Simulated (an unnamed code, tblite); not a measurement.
# MgTePb2O6 with GFN1-xTB from a Python script

These are simulated results from tblite 0.8.0, not measurements. The cell began as a measured structure and was relaxed with r2SCAN in plane waves (unnamed code). All runs are without spin polarisation.

The symmetry is Fm-3m (No. 225, cubic); a = 7.985 Å in the conventional setting, 12.73 Å³ an atom. Around Mg lie 6 O at 2.07 Å; around Te lie 6 O at 1.92 Å; around Pb lie 12 O at 2.82 Å; around O lie 1 Te at 1.92 Å and 1 Mg at 2.07 Å and 4 Pb at 2.82 Å.

tblite solves periodic systems at the zone centre alone, so the script builds a cluster of 1×1×1 conventional cells (40 atoms), which folds in a coarse mesh of k points.

The script, run.py:

```python
import json
from ase import Atoms
from ase.build import make_supercell
from ase.units import Bohr, GPa, Hartree
from tblite.interface import Calculator

atoms = Atoms(['Mg', 'Te', 'Pb', 'Pb', 'O', 'O', 'O', 'O', 'O', 'O'],
              cell=[[0.0, 3.99246023, 3.99246023], [3.99246023, 0.0, 3.99246023], [3.99246023, 3.99246023, 0.0]],
              scaled_positions=[[0.0, 0.0, 0.0], [0.5, 0.5, 0.5], [0.25, 0.25, 0.25], [0.75, 0.75, 0.75], [0.740537735, 0.259462265, 0.259462265], [0.259462265, 0.740537735, 0.259462265], [0.259462265, 0.740537735, 0.740537735], [0.740537735, 0.259462265, 0.740537735], [0.259462265, 0.259462265, 0.740537735], [0.740537735, 0.740537735, 0.259462265]],
              pbc=True)
cluster = make_supercell(atoms, [[-1, 1, 1], [1, -1, 1], [1, 1, -1]])
calc = Calculator('GFN1-xTB', cluster.numbers, cluster.positions / Bohr, lattice=cluster.cell[:] / Bohr, periodic=cluster.pbc)
calc.set('temperature', 0.02 / Hartree)
calc.set('max-iter', 150)
res = calc.singlepoint()
levels = res.get('orbital-energies') * Hartree
nv = round(res.get('orbital-occupations').sum() / 2)
cells = len(cluster) // len(atoms)
out = {'energy_per_cell': res.get('energy') * Hartree / cells, 'homo': levels[nv - 1], 'lumo': levels[nv],
       'stress': (-res.get('virial') * Hartree / cluster.get_volume() / GPa).tolist(), 'charges': res.get('charges')[:len(atoms)].tolist(), 'electrons': 2 * nv / cells}
json.dump(out, open('results.json', 'w'))
for key, value in out.items():
    print(key, value)
```

Command: `python run.py`.

Output:

```
------------------------------------------------------------
  cycle        total energy    energy error   density error
------------------------------------------------------------
      1     -131.8833830936  -1.3176116E+02   1.2579942E+00
      2     -142.4068060386  -1.0523423E+01   4.8448899E-01
      3     -143.0952086305  -6.8840259E-01   3.6571332E-01
      4     -143.9931828832  -8.9797425E-01   1.1566084E-01
      5     -143.7607623190   2.3242056E-01   1.6396405E-01
      6     -144.1115715163  -3.5080920E-01   3.6710926E-02
      7     -144.1254306356  -1.3859119E-02   1.5874758E-02
      8     -144.1289109833  -3.4803477E-03   4.0222623E-03
      9     -144.1291274585  -2.1647519E-04   7.0896249E-04
     10     -144.1291088855   1.8572914E-05   1.3682326E-03
     11     -144.1291327441  -2.3858539E-05   3.3590529E-04
     12     -144.1291342714  -1.5272737E-06   3.7325509E-05
     13     -144.1291342898  -1.8422014E-08   9.3633000E-06
------------------------------------------------------------

energy_per_cell -980.4883776292817
homo -16.866405620746516
lumo -15.226910350699171
stress [[-4.977009584513498, 9.55934146003842e-06, 9.559341339331562e-06], [9.559341459798629e-06, -4.977009584513848, 9.559341462571556e-06], [9.559341339606588e-06, 9.55934146253465e-06, -4.977009584513434]]
charges [0.7689111827873049, 0.6864780930258789, 0.7695651549593632, 0.7695635888815096, -0.49908718554330744, -0.49908718554330544, -0.4990874256257092, -0.49908742562570274, -0.49908718554330656, -0.49908742562568964]
electrons 52.0
```

The cycle table is in hartree for the whole cluster, and the lines after it are in eV (the energy for one cell). The printed stress is in GPa and positive in compression, and the pressure is its mean diagonal.

GFN1-xTB gives a gap of 1.64 eV. On the same cell, plane-wave PBE (unnamed code, 6×6×6 k points and the special points) gives a gap of 2.72 eV and r2SCAN a gap of 3.36 eV; on shared hosts these took about 9.2 and 20 core-seconds on the 10-atom cell. Spin-orbit coupling, left out in all these runs, can cut or reorder the gap by tenths of an eV, up to about 1 eV with Pb or Bi. xTB was fitted to molecules, so gaps, charges and pressures of solids can be far off, and the gap also depends on the size of the cluster.

The same script was run on cells scaled at fixed shape and fractional coordinates:

```json
{"volume (Å³/atom)": "11.20", "energy (meV/atom)": "50.0", "pressure (GPa, positive in compression)": "18.49", "gap (eV)": "2.67"}
{"volume (Å³/atom)": "11.96", "energy (meV/atom)": "-2.6", "pressure (GPa, positive in compression)": "4.51", "gap (eV)": "2.09"}
{"volume (Å³/atom)": "12.73", "energy (meV/atom)": "0.0", "pressure (GPa, positive in compression)": "-4.98", "gap (eV)": "1.64"}
{"volume (Å³/atom)": "13.49", "energy (meV/atom)": "40.2", "pressure (GPa, positive in compression)": "-11.47", "gap (eV)": "1.28"}
{"volume (Å³/atom)": "14.26", "energy (meV/atom)": "106.2", "pressure (GPa, positive in compression)": "-15.93", "gap (eV)": "0.93"}
```

A Birch-Murnaghan fit puts the minimum at 12.29 Å³/atom, 3.4 % below the given cell, with a bulk modulus of 156 GPa at fixed shape.

xTB was fitted mostly to molecules, and a small cluster samples few k points, so gaps, pressures and kinks along a curve can be far from a solid's.

Spin-orbit coupling is left out; in compounds of Pb, Bi, Tl or Hg it can lower a gap by up to about 1 eV, split its edges or invert the bands.
